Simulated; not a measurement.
HfSi2: ab initio molecular dynamics

Computed with an electronic-structure code, DFT PBE, scalar-relativistic, plane waves, PAW. The runs took a 420 eV cutoff, a shifted (0.5, 0.5, 0.5 steps) 4×2×4 mesh and Fermi–Dirac smearing (0.1 eV). The mesh is coarse. Spin–orbit coupling is left out, which matters for the heavy elements here. No spin polarisation.

24 atoms, starting at 1.06 times the perfect crystal's volume (space group Cmcm); Langevin thermostat at 1200 K (friction 0.02 fs⁻¹), fixed cell; 29 steps of 3 fs. The run is short and not equilibrated. The crystal has no gap, and so coarse a mesh can leave errors of tens of meV/atom and of a GPa or more.

First frame:

```
CELL_PARAMETERS angstrom
-7.50952 0.00000 0.00000
-1.87738 -7.43910 0.00000
-3.75476 0.00000 7.46314
ATOMIC_POSITIONS crystal
Hf 0.11523 0.78907 0.87500
Hf 0.86523 0.78907 0.37500
Hf 0.61523 0.78907 0.87500
Hf 0.36523 0.78907 0.37500
Hf 0.63477 0.21093 0.62500
Hf 0.38477 0.21093 0.12500
Hf 0.13477 0.21093 0.62500
Hf 0.88477 0.21093 0.12500
Si 0.28536 0.10856 0.87500
Si 0.03536 0.10856 0.37500
Si 0.78536 0.10856 0.87500
Si 0.53536 0.10856 0.37500
Si 0.46464 0.89144 0.62500
Si 0.21464 0.89144 0.12500
Si 0.96464 0.89144 0.62500
Si 0.71464 0.89144 0.12500
Si 0.43736 0.50056 0.87500
Si 0.18736 0.50056 0.37500
Si 0.93736 0.50056 0.87500
Si 0.68736 0.50056 0.37500
Si 0.31264 0.49944 0.62500
Si 0.06264 0.49944 0.12500
Si 0.81264 0.49944 0.62500
Si 0.56264 0.49944 0.12500
```

```
Mean temperature over the second half                                                                                                                                                     : 1237 K
Mean pressure over the second half (kinetic part included)                                                                                                                                : -1.7 GPa
Mean potential energy above the perfect crystal (relaxed, at volume ratio 1; besides heat the difference comes from the volume, 6 % larger; the free energy holds the electrons' entropy) : 177 meV/atom
Mean-square drift of Hf from first to last step (mean shift of all atoms removed)                                                                                                         : 0.05 Å²
Mean-square drift of Si from first to last step (mean shift of all atoms removed)                                                                                                         : 0.07 Å²
```

Pair distribution functions g(r), second half of the run, up to half the cell's height:

| r (Å) | Hf-Si | Si-Si |
| --- | --- | --- |
| 2.15 | 0.0 | 0.0 |
| 2.25 | 0.0 | 0.6 |
| 2.35 | 0.0 | 0.8 |
| 2.45 | 0.4 | 1.6 |
| 2.55 | 1.7 | 2.0 |
| 2.65 | 3.4 | 2.5 |
| 2.75 | 6.2 | 1.1 |
| 2.85 | 5.7 | 0.7 |
| 2.95 | 4.5 | 0.5 |
| 3.05 | 2.2 | 0.2 |
| 3.15 | 0.7 | 0.5 |

Along the run (potential energy from its first value; pressure with the kinetic part):

```tsv
t (fs)	T (K)	ΔE_pot (meV/atom)	P (GPa)
0.0	1150	0.0	-5.9
3.0	1183	2.9	-5.9
6.0	1203	10.3	-5.7
9.0	1182	22.0	-5.4
12.0	1174	37.8	-5.0
15.0	1094	56.7	-4.6
18.0	950	76.9	-4.2
21.0	732	95.6	-3.9
24.0	724	110.5	-3.5
27.0	730	121.7	-3.2
30.0	752	130.5	-2.9
33.0	906	135.2	-2.7
36.0	964	136.0	-2.6
39.0	1171	133.1	-2.5
42.0	1230	129.5	-2.5
45.0	1373	128.8	-2.4
48.0	1479	130.0	-2.3
51.0	1410	134.0	-2.2
54.0	1104	139.5	-2.3
57.0	1284	145.4	-2.0
60.0	1454	152.7	-1.7
63.0	1283	160.2	-1.6
66.0	1257	165.7	-1.4
69.0	1192	168.1	-1.3
72.0	1207	169.3	-1.2
75.0	1195	169.0	-1.2
78.0	1151	167.9	-1.3
81.0	1054	167.8	-1.3
84.0	951	167.2	-1.4
87.0	1156	164.9	-1.3
```

Cost: 1 run of about 90 core-minutes (earlier runs that led there not counted), on Intel Xeon Processor @ 2.50GHz (Skylake/Cascade Lake) (shared hosts).